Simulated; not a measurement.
input.yaml

```yaml
crystal:
  lattice:
    - [4.0922614226, 0.0, 0.0]
    - [-2.0461307113, 3.5440023509, 0.0]
    - [0.0, 0.0, 5.52880354]
  atoms:
    - { symbol: Sb, position: [0.3333333333, 0.6666666667, 0.25] }
    - { symbol: Sb, position: [0.6666666667, 0.3333333333, 0.75] }
    - { symbol: Pd, position: [0.0, 0.0, 0.0] }
    - { symbol: Pd, position: [0.0, 0.0, 0.5] }
basis:
  ecutwfc: 420
kpoints:
  mp_grid: { grid: [12, 12, 8] }
hamiltonian:
  xc: pbe
scf:
  occupations: { method: gaussian, width: 0.1 }
output:
  forces: true
  stress: true
  eigenvalues: true
```

It can be run as
```bash
dft run input.yaml --threads 1 --pin off --backend cpu --events-out ev --progress --plain --runs-dir out  # memory cap (--max-ram) not shown
```

These are results of DFT PBE, scalar-relativistic, plane waves, PAW, not measurements.

Abridged output (final results; tables in files aren't shown):

```
SCF 1 converged in 6 iterations: F = -26916.299044 eV  dr2 = 9.49e-10
SCF converged after 6 iterations
Free energy (F): -26916.299044 eV
Harris-Foulkes:  -26916.299044 eV  (|F-HF|=7.20e-10)
Internal energy: -26916.291209 eV  (E = F + TS)
E sigma→0 (E₀):  -26916.295127 eV
Entropy (-TS):   -0.007835 eV (-1.959 meV/atom)
Fermi energy:    15.499932 eV
--- Per-component energies (eV) ---
  E_band       = -641.924130
  E_kinetic    = 1448.338285
  E_local      = -7291.606597  (includes V_loc(G=0)·N_el)
  E_nonlocal   = 1160.996001
  E_hartree    = 3157.459610
  E_xc         = -617.223458
  E_vxc        = -620.001822  (∫ρ·V_xc dr)
  E_paw        = -16655.216909  (= ΣΔE_a)
  E_vpaw       = -1654.570702  (= ΣTr[D̂ρ^β])
  E_aug_tail   = 0.000386  (compensation charges beyond the density's cutoff)
  E_ewald      = -8119.038527
  E_smearing   = -0.007835  (= −TS)
--- Forces (eV/Å), atoms counted from 1 ---
  atom   1  Sb     0.00000000     0.00000000     0.00000000
  atom   2  Sb     0.00000000     0.00000000     0.00000000
  atom   3  Pd     0.00000000     0.00000000     0.00000000
  atom   4  Pd     0.00000000     0.00000000     0.00000000
--- Stress (GPa, compression-positive) ---
        5.861268       0.000000       0.000000
        0.000000       5.861268       0.000000
        0.000000       0.000000       7.269055
  P = ⅓ Tr σ = 6.3305 GPa (63.305 kbar)
--- Band table (eV; the first three rows and the last of 95) ---
  k-point 0: bands = ["-69.4488", "-69.4313", "-35.2841", "-35.2154", "-35.2154", "-35.1945", "-35.1945", "-35.0718", "-13.8412", "-13.8412", "-13.8211", "-13.8171", "-13.8159", "-13.8159", "-13.8110", "-13.8110", "-13.8061", "-13.8061", "3.3107", "6.7858", "9.3279", "10.1650", "10.1650", "10.6178", "11.5207", "11.5207", "12.0802", "12.0802", "13.1543", "13.1543", "15.4750", "16.0216", "16.0216", "18.2087", "18.5441", "18.6120", "18.6120", "21.0209", "21.4565", "21.4565"]
  k-point 1: bands = ["-69.4481", "-69.4320", "-35.2761", "-35.2146", "-35.2146", "-35.1953", "-35.1953", "-35.0799", "-13.8402", "-13.8402", "-13.8209", "-13.8172", "-13.8167", "-13.8167", "-13.8108", "-13.8108", "-13.8065", "-13.8065", "3.3859", "6.4514", "9.7107", "10.2215", "10.2215", "10.6974", "11.5631", "11.5631", "11.9895", "11.9895", "13.0267", "13.0267", "15.2949", "16.2177", "16.2177", "17.7735", "18.5709", "18.5709", "18.7489", "21.3028", "21.4648", "21.4648"]
  k-point 2: bands = ["-69.4462", "-69.4339", "-35.2533", "-35.2124", "-35.2124", "-35.1976", "-35.1976", "-35.1032", "-13.8374", "-13.8374", "-13.8205", "-13.8192", "-13.8192", "-13.8176", "-13.8105", "-13.8105", "-13.8073", "-13.8073", "3.6097", "5.7832", "10.3876", "10.3876", "10.4796", "10.9174", "11.6870", "11.6870", "11.7355", "11.7355", "12.7427", "12.7427", "14.9201", "16.6915", "16.6915", "16.8461", "18.4363", "18.4363", "19.2759", "21.5128", "21.5128", "21.7508"]
  k-point 94: bands = ["-69.4400", "-69.4400", "-35.2069", "-35.2069", "-35.2064", "-35.2064", "-35.1783", "-35.1783", "-13.8326", "-13.8326", "-13.8255", "-13.8255", "-13.8092", "-13.8092", "-13.8078", "-13.8078", "-13.8058", "-13.8058", "5.7677", "5.7677", "10.0272", "10.0272", "10.9365", "10.9365", "11.2588", "11.2588", "12.2458", "12.2458", "12.2701", "12.2701", "13.2611", "13.2611", "13.6884", "13.6884", "19.3991", "19.3991", "22.0641", "22.0641", "22.6894", "22.6894"]
```

The calculation finished and met its thresholds.

The PBE single point behind this (4 atoms in its input) took 23 s on one thread (processor not recorded). The program was a development build.
